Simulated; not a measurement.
**ZnSe at fixed geometry**

One self-consistent run on ZnSe (a crystal from a database, its volume scaled a little), nothing relaxed, to see gap or metal, charges, bonding, and the stress on the cell.

All numbers below are computed with an electronic-structure code (DFT, r2SCAN, no spin polarisation, plane waves, PAW).

**What was measured.**

From “Alloy Disordering Effects on the Thermal Conductivity and Energy Gap Temperature Dependence of Cd1−xZnxSe Ternary Crystals Grown by the Bridgman Method”, 2023, pmc:10253836, for a bulk crystal of ZnSe at 300 K: band gap 2.695 ± 0.003 eV (an exciton energy, a little under the gap).

How close the calculation comes is told below.

### Step 1. The structure

Symmetry: F-43m, No. 216, cubic system. Conventional cell: a = 5.599 Å, b = 5.599 Å, c = 5.599 Å, α = 90.00°, β = 90.00°, γ = 90.00°. Se (site symmetry -43m) has 4 Zn at 2.42 Å as nearest neighbours. Zn (site symmetry -43m) has 4 Se at 2.42 Å as nearest neighbours.

Structure file:

```cif
data_structure
_symmetry_space_group_name_H-M 'P 1'
_symmetry_Int_Tables_number 1
_cell_length_a 3.9593
_cell_length_b 3.9593
_cell_length_c 3.9593
_cell_angle_alpha 60.000
_cell_angle_beta 60.000
_cell_angle_gamma 60.000
_cell_volume 43.89
loop_
_atom_site_label
_atom_site_type_symbol
_atom_site_fract_x
_atom_site_fract_y
_atom_site_fract_z
_atom_site_occupancy
Se1 Se 0.00000 0.00000 0.00000 1
Zn1 Zn 0.25000 0.25000 0.25000 1
```

The run starts from a saved solution of this cell (checkpoint.read), perhaps found on another mesh.

### Step 2. The calculation

File input.yaml:

```yaml
crystal:
  lattice:
    - [0.0, 2.799654, 2.799654]
    - [2.799654, 0.0, 2.799654]
    - [2.799654, 2.799654, 0.0]
  atoms:
    - { symbol: Se, position: [0.0, 0.0, 0.0] }
    - { symbol: Zn, position: [0.25, 0.25, 0.25] }
  symmetry: { tolerance: 0.0003 }
kpoints:
  mp_grid: { grid: [8, 8, 8], shift: [0, 0, 0] }
  band_path:
    path:
      - [0.0, 0.0, 0.0]
      - [-0.5, -0.5, 0.0]
      - [-0.375, -0.375, 0.25]
      - [-0.375, 0.0, 0.375]
      - [0.0, 0.0, 0.0]
      - [0.0, 0.0, 0.5]
      - [-0.5, -0.25, 0.25]
      - [-0.5, -0.5, 0.0]
    npoints: 8
magnetization:
  spin_polarized: false
scf:
  occupations: { method: cold, width: 0.0126 }
  lower_state_search: "off"
  max_iter: 200
hamiltonian:
  pseudopotentials: { kind: paw }
  xc: r2scan
basis:
  ecutwfc: 500
  fft_grid_basis: typed
output:
  forces: true
  stress: true
  eigenvalues: true
  bader: true
  populations: true
  elf: true
  write_potential: true
  volumetric_format: npy
  dos:
    e_range: [-12, 8]
    de: 0.05
    projected: { site_lists: { Se: [Se], Zn: [Zn] } }
checkpoint:
  read: saved_state
```

The log of the run (excerpt; [...] marks lines left out):

```text
Warning: RAYON_NUM_THREADS=1 ignored (pool sized by the plan → 1); use --threads N
[...]
Pseudopotentials: kind: paw
Pseudopotential: Se, paw, valence charge 16, recommended cutoff 500 eV (meta_gga), Se.paw
Pseudopotential: Zn, paw, valence charge 12, recommended cutoff 500 eV (meta_gga), Zn.paw
Functional definition: r2SCAN
[...]
Crystal: 2 atoms, lattice volume = 43.888 Å³
Basis set: ecut = 500 eV, 1139 PW (Γ), exchange–correlation on 120×120×120 points (64 copies of the dense FFT grid, shifted against one another)
Bands: 18, of which v1, the nominal top of the filled ones, is band 14 counted from 1 (13 counted from 0)
Symmetry: 24 space group operations
Space group: F-43m (ITA 216), of the structure as read, at distance tolerance 1.1e-3 Å
k-points: 29 of 512 (time reversal used)
[...]
SCF iter   1: F=—  HF=-8805.486234 eV  |F-HF|=—  |Δ(HF+E_count)|=         —  Δρ=9.60e-4  dr2=1.07e-4  dr2_τ=1.95e-4  ethr=2.93e-7  ⟨swp⟩=2.9  Hψ=3906  notcnv=0
[...]
SCF iter   5: F=-8805.486796 eV  HF=-8805.486796 eV  |F-HF|=1.65e-8  |Δ(HF+E_count)|=   5.39e-7  S|Δr|=    0.00e0  Δρ=7.30e-6  dr2=9.97e-9  dr2_τ=6.32e-10  ethr=3.57e-10  ⟨swp⟩=9.0  Hψ=3852  notcnv=0
[...]
NSCF: frozen V_eff on 57 k-points
SCF converged after 5 iterations
Stability not checked: this state was not tested for a lower state beside it, because cold or Methfessel-Paxton smearing, or corrected tetrahedra, fill the levels in a way that the test cannot read (fill_not_monotonic; see scf.lower_state_search)
Free energy (F): -8805.486796 eV
[...]
E sigma→0 (E₀):  -8805.486796 eV
Fermi energy:    7.996712 eV
Step filling:    the computed levels leave a gap of 2.0212 eV = 160.4 smearing widths at the electron count; against every level under it full and every level over it empty, smearing changes F+E_penalty+E_count by +0.00e0 meV and its σ→0 estimate by +0.00e0 meV
[...]
--- Forces (eV/Å), atoms counted from 1 ---
  atom   1  Se     0.00000000    -0.00000000    -0.00000000
  atom   2  Zn    -0.00000000    -0.00000000    -0.00000000
[...]
--- Stress (GPa, compression-positive) ---
        2.485905      -0.000000      -0.000000
       -0.000000       2.485905       0.000000
       -0.000000       0.000000       2.485905
  P = ⅓ Tr σ = 2.4859 GPa (24.859 kbar)
--- Band table (eV; the first three rows and the last of 29) ---
  k-point 0: bands = ["-40.6786", "-40.6786", "-40.6786", "-40.6719", "-40.6719", "-6.9846", "0.1486", "0.1486", "0.1486", "0.5869", "0.5869", "6.9772", "6.9772", "6.9772", "8.9984", "13.2822", "13.2822", "13.2822"]
[...]
--- Löwdin populations: 2 sites ---
  site symbol       q [e]
     0     Se     17.0920
     1     Zn     10.7197
  spilling = 0.006727 (of n_electrons = 28.000000)
--- Bader charges: 2 sites ---
  site symbol  charge [e]  shift [e]
     0     Se     -0.8279     0.0018
     1     Zn      0.8279     0.0018
  estimated error of the sums over rays = 2.6e-4 e
```

It took 22 s on 1 thread of an Arm CPU, shared host; peak memory 0.44 GiB.

### Step 3. Forces on the atoms, stress on the cell

All forces vanish by the symmetry of the sites.

Diagonalising the stress gives 2.49, 2.49, 2.49 GPa, so P = 2.49 GPa (positive in compression).

### Step 4. Bands along the path

From bands.tsv, levels at the corners of the path, in eV from the valence-band top on the mesh:

```csv
point,band 12,band 13,band 14,band 15,band 16,band 17
Γ,0.00,0.00,0.00,2.02,6.31,6.31
X,-4.96,-2.37,-2.37,3.26,3.87,11.79
U,-4.94,-3.33,-1.94,3.96,6.14,9.77
K,-4.94,-3.33,-1.94,3.96,6.14,9.77
Γ,0.00,0.00,0.00,2.02,6.31,6.31
L,-5.55,-0.94,-0.94,3.12,6.86,6.86
W,-4.90,-2.97,-2.88,5.83,6.25,7.67
X,-4.96,-2.37,-2.37,3.26,3.87,11.79
```

The same bands between the corners:

```
distance (1/Å)  band 14  band 15
          0.00     0.00     2.02
          0.28    -0.46     3.38
          0.56    -1.35     4.34
          0.84    -2.09     3.54
          1.12    -2.37     3.26
          1.22    -2.34     3.37
          1.32    -2.26     3.56
          1.42    -2.12     3.75
          1.52    -1.94     3.96
          1.69    -2.07     4.55
          1.86    -2.27     5.52
          2.03    -2.07     4.55
          2.21    -1.94     3.96
          2.50    -1.24     4.64
          2.80    -0.54     4.48
          3.10    -0.12     3.29
          3.40     0.00     2.02
          3.64    -0.16     2.93
          3.88    -0.52     3.37
          4.13    -0.82     3.21
          4.37    -0.94     3.12
          4.57    -1.11     3.77
          4.76    -1.58     4.84
          4.96    -2.27     5.52
          5.16    -2.88     5.83
          5.30    -2.81     5.15
          5.44    -2.64     4.19
          5.58    -2.45     3.51
          5.72    -2.37     3.26
```

### Step 5. Total and projected density of states

Counts of states in windows (eV from the Fermi level; tetrahedra), total and projected:

| from | to | total | Se p | Zn s | Zn d |
| --- | --- | --- | --- | --- | --- |
| -8.0 | -7.0 | 10.00 | 0.47 | 0.08 | 9.43 |
| -7.0 | -6.0 | 0.22 | 0.15 | 0.05 | 0.02 |
| -6.0 | -5.0 | 1.28 | 0.75 | 0.31 | 0.16 |
| -5.0 | -4.0 | 0.55 | 0.39 | 0.05 | 0.06 |
| -4.0 | -3.0 | 1.53 | 1.31 | 0.04 | 0.10 |
| -3.0 | -2.0 | 1.76 | 1.55 | 0.02 | 0.12 |
| -2.0 | -1.0 | 0.65 | 0.58 | 0.00 | 0.05 |
| -1.0 | 0.0 | 0.00 | 0.00 | 0.00 | 0.00 |
| 0.0 | 1.0 | 0.00 | 0.00 | 0.00 | 0.00 |
| 1.0 | 2.0 | 0.01 | 0.00 | 0.01 | 0.00 |
| 2.0 | 3.0 | 0.45 | 0.07 | 0.18 | 0.00 |
| 3.0 | 4.0 | 1.66 | 0.29 | 0.54 | 0.00 |
| 4.0 | 5.0 | 0.69 | 0.09 | 0.14 | 0.00 |

On the mesh the valence top lies at -1.02 eV and the conduction bottom at 1.00 eV on this scale.

### Step 6. Atomic charges

Gathered by element (positive charge: electrons given up): Löwdin charges also hold the electrons that the projection spills.

| element | atoms | Bader charge (e) | Bader volume (Å³) | Löwdin charge (e) |
| --- | --- | --- | --- | --- |
| Se | 1 | -0.83 | 29.7 | -1.09 |
| Zn | 1 | +0.83 | 14.2 | +1.28 |

The Löwdin projection spills 0.7 % of the electrons and depends on the orbitals chosen; where it disagrees with Bader's partition, neither is an observable.

### Step 7. Maps of the fields

Maps in the plane spanned by b and c at height 0.000 along a (axes of the input's cell), one cell: b runs left to right (12 points from zero), c bottom to top (12 points), 60° apart. These are the smooth PAW fields, not the true ones near the nuclei.

Valence density. Values in e/Å³, 12 rows by 12 columns:
```
17.20 17.20  3.67  0.75  0.31  0.13  0.07  0.07  0.13  0.31  0.75  3.67
 2.12  3.72  2.12  0.75  0.34  0.14  0.06  0.04  0.06  0.14  0.34  0.75
 0.59  0.85  0.85  0.59  0.31  0.14  0.06  0.03  0.03  0.06  0.14  0.31
 0.26  0.41  0.48  0.41  0.26  0.13  0.06  0.03  0.02  0.03  0.06  0.13
 0.13  0.22  0.30  0.30  0.22  0.13  0.07  0.04  0.03  0.03  0.04  0.07
 0.10  0.17  0.28  0.34  0.28  0.17  0.10  0.07  0.06  0.06  0.06  0.07
 0.13  0.17  0.30  0.49  0.49  0.30  0.17  0.13  0.13  0.14  0.14  0.13
 0.26  0.22  0.28  0.49  0.65  0.49  0.28  0.22  0.26  0.31  0.34  0.31
 0.59  0.41  0.30  0.34  0.49  0.49  0.34  0.30  0.41  0.59  0.75  0.75
 2.12  0.85  0.48  0.30  0.28  0.30  0.28  0.30  0.48  0.85  2.12  3.67
17.20  3.72  0.85  0.41  0.22  0.17  0.17  0.22  0.41  0.85  3.72 17.20
45.40 17.20  2.12  0.59  0.26  0.13  0.10  0.13  0.26  0.59  2.12 17.20
```

ELF. Ten even steps from '0' (0.02) to '9' (0.82):
```
337984114897
888985101589
999985100158
789874100014
344443100001
111211111111
311221134554
741222147888
984222248999
899411149987
389841148983
038973137983
```

Atoms within 0.2 Å of the plane, in fractions of b and c: Se at (0.00, 0.00).

Along short contacts, where the density is least:

```csv
contact,length (Å),minimum at (fraction),density (e/Å³),ELF
Se1–Zn2,2.425,0.55,0.446,0.38
```

```
fraction  Se1–Zn2
     0.2     6.59
     0.3     1.52
     0.4    0.737
     0.5     0.49
     0.6    0.474
     0.7    0.982
     0.8     4.64
```

(Smooth valence density in e/Å³ at fractions of each contact.)

### Step 8. What came out

```
                                      quantity                 value
                                 largest force            0.000 eV/Å
                                      pressure               2.5 GPa
formation energy (elements from separate runs)         -0.84 eV/atom
                           gap (mesh and path)       2.02 eV, direct
                                 Bader charges  Se -0.83, Zn +0.83 e
```

What this shows: The levels show a gap of 2.02 eV, direct at the points sampled. Gaps from semilocal functionals tend to lie below the measured ones. Set against separate runs on the elements (Se trigonal (grey) selenium, Zn hcp), it forms at -0.84 eV per atom, so it is bound against them, though other compounds may compete. The pressure of 2.5 GPa says the cell is too small. Zn loses most charge (+0.83 e on average) and Se gains most (-0.83 e).

A measured gap of ZnSe is 2.695 eV (an exciton energy, a little under the gap; 300 K; “Alloy Disordering Effects on the Thermal Conductivity and Energy Gap Temperature Dependence of Cd1−xZnxSe Ternary Crystals Grown by the Bridgman Method”, 2023, pmc:10253836); the calculated 2.02 eV misses it by -25.0 %. The calculation is for zero temperature, without spin-orbit coupling, at a pressure of 2.5 GPa, and reads a Kohn-Sham gap on the points sampled.
